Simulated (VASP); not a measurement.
# BAs: local potentials

BAs, F-43m (no. 216), 2 atoms in the cell. PBE, local potentials; PAW potentials As, B (PBE set).

## Input

INCAR.step1:
```
SYSTEM = BAs
  ALGO = Normal
  EDIFF = 1E-6
  ENCUT = 750
  GGA = PE
  ISMEAR = 0
  KPAR = 2
  LASPH = .True.
  LCHARG = .False.
  LREAL = .False.
  LVHAR = .True.
  LWAVE = .True.
  NBANDS = 11
  NELM = 120
  PREC = Accurate
  SIGMA = 0.02
```

INCAR.step2, as INCAR.step1 but for:
```
- LVHAR = .True.
- LWAVE = .True.
+ ISTART = 1
+ LVTOT = .True.
+ LWAVE = .False.
```

KPOINTS:
```
Automatic mesh
0
Gamma
  14 14 14
  0 0 0
```

POSCAR:
```
BAs
1.0
    0.0000000000      2.3885000000      2.3885000000
    2.3885000000      0.0000000000      2.3885000000
    2.3885000000      2.3885000000      0.0000000000
As B
1 1
Direct
    0.7500000000      0.7500000000      0.7500000000
    0.0000000000      0.0000000000      0.0000000000
```

Commands (each step's output is kept before the next begins):
```
cat potpaw_PBE.64/As/POTCAR potpaw_PBE.64/B/POTCAR > POTCAR
cp INCAR.step1 INCAR
mpirun -np 2 vasp_std > vasp.out
cp INCAR.step2 INCAR
mpirun -np 2 vasp_std > vasp.out
```

## Result

- Top filled level over the potential at the emptiest point (eV): -3.05
- Mean exchange-correlation potential (eV): -10.58
- Exchange-correlation potential at the emptiest point (eV): -5.49

Limits: the top filled level is the valence top on the mesh where the run has a gap and the Fermi level where it has none, and both move with the k mesh.

VASP 6.6.1 took 14 s on 2 cores (AMD EPYC 9R45 (Zen 5)), a shared host.
